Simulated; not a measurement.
# MgO2: single point with PBE

The system is MgO2.

```
CELL_PARAMETERS angstrom
4.82861 0.00000 0.00000
0.00000 4.82861 0.00000
0.00000 0.00000 4.82861
ATOMIC_POSITIONS crystal
Mg 0.00000 0.00000 0.00000
Mg 0.50000 0.00000 0.50000
Mg 0.50000 0.50000 0.00000
Mg 0.00000 0.50000 0.50000
O 0.58942 0.91058 0.08942
O 0.91058 0.08942 0.58942
O 0.08942 0.58942 0.91058
O 0.41058 0.41058 0.41058
O 0.58942 0.58942 0.58942
O 0.91058 0.41058 0.08942
O 0.08942 0.91058 0.41058
O 0.41058 0.08942 0.91058
```

The cell is a database's computed one.

```yaml
Program: an electronic-structure code
Task: single point
Functional: PBE
Potentials_or_basis: built-in PAW
Cutoff: "420 eV (not typed: the program's choice for these potentials)"
k_mesh: 6 × 6 × 6
Occupations: gaussian, width 0.015 eV
Spin: no spin polarisation
```

The pressure is 5.6 GPa and the largest force is 0.081 eV/Å. The band gap on the k mesh is 3.98 eV, indirect (least direct gap 4.11 eV).

Forces on the atoms (eV/Å):
```
Mg   0.000  0.000  0.000
Mg   0.000  0.000  0.000
Mg   0.000  0.000  0.000
Mg   0.000  0.000  0.000
O   -0.047  0.047 -0.047
O    0.047 -0.047 -0.047
O   -0.047 -0.047  0.047
O    0.047  0.047  0.047
O   -0.047 -0.047 -0.047
O    0.047  0.047 -0.047
O   -0.047  0.047  0.047
O    0.047 -0.047  0.047
```

Levels at points of the mesh, in eV from the valence-band top:
| k point | band 41 | band 42 | band 43 | band 44 | band 45 | band 46 | band 47 | band 48 |
| --- | --- | --- | --- | --- | --- | --- | --- | --- |
| (0.00, 0.00, 0.00) | -0.49 | -0.49 | 0.00 | 0.00 | 4.60 | 4.61 | 4.61 | 4.61 |
| (0.00, 0.00, -0.50) | -0.71 | -0.71 | -0.12 | -0.12 | 4.04 | 4.04 | 4.47 | 4.47 |
| (0.00, -0.50, -0.50) | -0.48 | -0.48 | -0.48 | -0.48 | 4.25 | 4.25 | 4.25 | 4.25 |
| (-0.50, -0.50, -0.50) | -0.55 | -0.55 | -0.55 | -0.55 | 4.54 | 4.54 | 4.54 | 4.54 |

It took 2.3 s on 4 threads of Arm Neoverse V2 (shared host), peak memory 0.48 GiB.

Caveat: the pressure holds a Pulay correction of +0.9 GPa for the finite cutoff. A k mesh can miss the band edges.
